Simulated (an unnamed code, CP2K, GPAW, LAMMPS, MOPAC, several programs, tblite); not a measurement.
## Many methods on one cell: TlBr (Fm-3m)

TlBr (Fm-3m) from a database of computed structures, relaxed with r2SCAN+rVV10 in the unnamed code, was computed with several methods. Space group Fm-3m (No. 225), cubic; conventional cell a = 6.603 Å, 35.99 Å³ an atom. Tl is surrounded by 6 Br at 3.30 Å; Br is surrounded by 6 Tl at 3.30 Å. No spin polarisation and no zero-point or thermal motion.

```
Tl Br
1.0
     0.00000    3.30169    3.30169
     3.30169    0.00000    3.30169
     3.30169    3.30169    0.00000
Tl Br
1 1
Direct
  0.00000 0.00000 0.00000
  0.50000 0.50000 0.50000
```

Gaps and times are for a single point on this cell; volume and bulk modulus come from each method's own relaxation or energy curve at fixed shape. Times are rough, from shared hosts (Arm Neoverse V1), and each method has its own mesh and cell size. A star marks a curve whose lowest point is an end point. PM7 (MOPAC), GFN1-xTB (tblite), GFN2-xTB (tblite) treat a cluster of cells at its zone centre, which samples few k points: where these miss a band edge, the gap comes out too large for that reason alone. Gaps from k meshes are read at a limited set of points (mesh, symmetry points, PBE's band edges), so each method's own least gap may be somewhat smaller. Force fields have no electrons; where one was fitted to this phase, its volume and modulus reflect the fit. xTB and the PM methods were fitted mostly to molecules, and can miss a solid's gap by electronvolts. Minimal bases can be far off for gaps. GLLB-SC's gap includes the derivative discontinuity. d marks a direct gap, i an indirect one (no mark: not told apart), a dash a value that wasn't computed or didn't pass its checks.

| method | kind | gap (eV) | own volume (Å³/atom) | bulk modulus (GPa) | atoms computed | processor time |
| --- | --- | --- | --- | --- | --- | --- |
| TlBr_msw.poly (LAMMPS) | force field | – | 29.75 | 18 | 2 | – |
| light PBE (260 eV and a coarse mesh) | light plane-wave | 2.06 d | – | – | 2 | 0.78 s |
| PBE | semilocal | 2.04 d | – | – | 2 | 1.7 s |
| GFN1-xTB (tblite) | tight binding | 1.47 | – | – | 64 | – |
| PBE/single zeta (GPAW) | small basis | 1.93 d | – | – | 2 | – |
| GFN2-xTB (tblite) | tight binding | 7.16 | – | – | 64 | – |
| r2SCAN | semilocal | 2.37 d | – | – | 2 | 4.4 s |
| PBE/SZV (CP2K) | small basis | 1.93 d | 39.91* | 21* | 2 | – |
| GLLB-SC (GPAW) | model potential | 3.73 | – | – | 2 | – |
| PM7 (MOPAC) | semi-empirical | 7.90 | – | – | 64 | – |
| PBE/DZVP (CP2K) | small basis | 2.04 d | 39.61* | 16* | 2 | – |

Against r2SCAN (2.37 eV) and with closed or daggered gaps left aside, the nearest gap at the points sampled is that of light PBE (260 eV and a coarse mesh) (-0.31 eV) and the farthest that of PM7 (MOPAC) (+5.53 eV). r2SCAN is only a yardstick of convenience: semilocal gaps usually lie below measured ones, which GLLB-SC and hybrids aim to mend.

Runs without a result: PM6 (MOPAC) (single point).

Spin-orbit coupling is left out; in compounds of Pb, Bi, Tl or Hg it can lower a gap by up to about 1 eV, split its edges or invert the bands.
